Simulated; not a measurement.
**LaBr₃: 79Br NMR of the central transition**

Cell: an entry of the Crystallography Open Database (COD) whose atoms were relaxed with PBE, the cell held.

```cif
data_LaBr3
_symmetry_space_group_name_H-M 'P6_3/m'
_symmetry_Int_Tables_number 176
_cell_length_a 7.9648
_cell_length_b 7.9648
_cell_length_c 4.5119
_cell_angle_alpha 90.000
_cell_angle_beta 90.000
_cell_angle_gamma 120.000
loop_
_atom_site_label
_atom_site_type_symbol
_atom_site_symmetry_multiplicity
_atom_site_Wyckoff_symbol
_atom_site_fract_x
_atom_site_fract_y
_atom_site_fract_z
La La 2 c 0.3333 0.6667 0.2500
Br Br 6 h 0.3838 0.2980 0.2500
```

One atom of each set is listed.

Level of theory: DFT, PBE, plane waves and PAW, scalar-relativistic, 420 eV cutoff, Γ-centred 4×4×6 k-points, Fermi–Dirac smearing 0.02 eV.

79Br has I = 3/2 and Q = 308.7 mb (Pyykkö 2018); at 28.2 T its Larmor frequency is ν₀ = 301.9 MHz. Only the quadrupole interaction is simulated: positions count from each site's isotropic chemical shift, and shift anisotropy, dipolar and J coupling are left out.

**Question.** What does the 79Br spectrum (static powder) show for each site?

**Answer.** 

```json
{"site": "Br", "first shell": "3 La at 3.10–3.16 Å", "C_Q (MHz)": "-65.8", "η": "0.61", "P_Q (MHz)": "69.8", "δ_QIS (ppm)": "-1338", "breadth (kHz)": "2906"}
```

δ_QIS = −(ν_Q²/30ν₀²)[I(I+1) − 3/4](1 + η²/3) × 10⁶ ppm with ν_Q = 3|C_Q|/[2I(2I−1)]; it falls as 1/B₀² in ppm, and the breadth as 1/B₀ in kHz.

At Br V_zz stands upright on the plane through its three neighbours (within 8°).

Without spin–orbit coupling (the program notes it for La) the gradients can shift by some per cent, and by up to a factor of two, as the program warns.

Timing: the run behind this (8 atoms in its input) took 19 s of wall time on one thread of Arm Neoverse V2. Command: `dft run input.yaml --threads 1 --pin off --max-ram 2560MiB --backend cpu --events-out ev --progress --plain --runs-dir out`. The host was shared, and the program was a development build.
